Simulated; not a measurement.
Density of states of Ga3Co (P4_2/mnm, a = 6.261 Å, b = 6.261 Å, c = 6.482 Å, α = 90.00°, β = 90.00°, γ = 90.00°), in states per eV and primitive cell, averaged over bins of 0.5 eV. Theory: DFT PBE, scalar-relativistic, plane waves, PAW.

Plane waves to 420 eV, a k mesh through Γ of 6×6×6 on the computed 16-atom cell and Gaussian smearing (0.10 eV); no spin polarisation.

The cell is relaxed at this level. The states (both spins) are summed by tetrahedra on a 9×9×9 mesh at the self-consistent density. Energies are bin centres; the table starts no lower than −8 eV and ends at 6 eV, or lower where the solved bands end.

It is a metal at this level.

```
E − E_F (eV) total Co 3d Ga 4p Ga 4s Co 4s
       -7.80   3.42   0.06   1.49   1.66   0.14
       -7.30   3.96   0.12   1.66   1.97   0.13
       -6.80   4.24   0.19   1.62   2.22   0.11
       -6.30   5.01   0.38   1.75   2.67   0.12
       -5.80   3.97   0.41   1.41   1.99   0.09
       -5.30   4.97   0.73   1.87   2.17   0.11
       -4.80   5.80   1.24   1.70   2.69   0.08
       -4.30   3.64   0.97   1.42   1.09   0.10
       -3.80   7.22   2.40   3.34   1.09   0.27
       -3.30   6.95   2.86   3.08   0.70   0.20
       -2.80  13.32   7.64   4.63   0.77   0.10
       -2.30  23.07  16.43   5.46   0.78   0.06
       -1.80  19.93  15.37   3.71   0.48   0.05
       -1.30  15.56  10.66   4.11   0.52   0.02
       -0.80   0.83   0.41   0.32   0.08   0.00
       -0.30   7.62   4.48   2.72   0.31   0.02
        0.20   5.69   2.60   2.20   0.74   0.04
        0.70   8.21   3.08   3.19   1.64   0.12
        1.20   7.95   2.21   3.47   1.86   0.17
        1.70   7.29   1.48   3.60   1.74   0.20
        2.20   7.35   1.04   3.91   1.77   0.28
        2.70   7.33   0.77   4.19   1.60   0.32
        3.20   6.81   0.54   4.14   1.28   0.35
        3.70   7.57   0.51   4.87   1.25   0.34
        4.20   6.74   0.39   4.51   0.95   0.28
```

The columns after the total are the main Löwdin projections on the occupied valence shells of the potentials; 3 others are left out. The rest of the total lies in those, in shells that are empty in the free atom, which aren't projected, and between the atoms.

A ferromagnetic start lost its moments in a first run, so spin was left out; other magnetic orders weren't tried.

Cost: 3 timed runs behind this (inputs of 2 to 16 atoms) took 28 to 53 s of wall time each, on 1 to 4 threads (processor not recorded). For example: PBE single point, 53 s on 4 threads. The program was a development build.
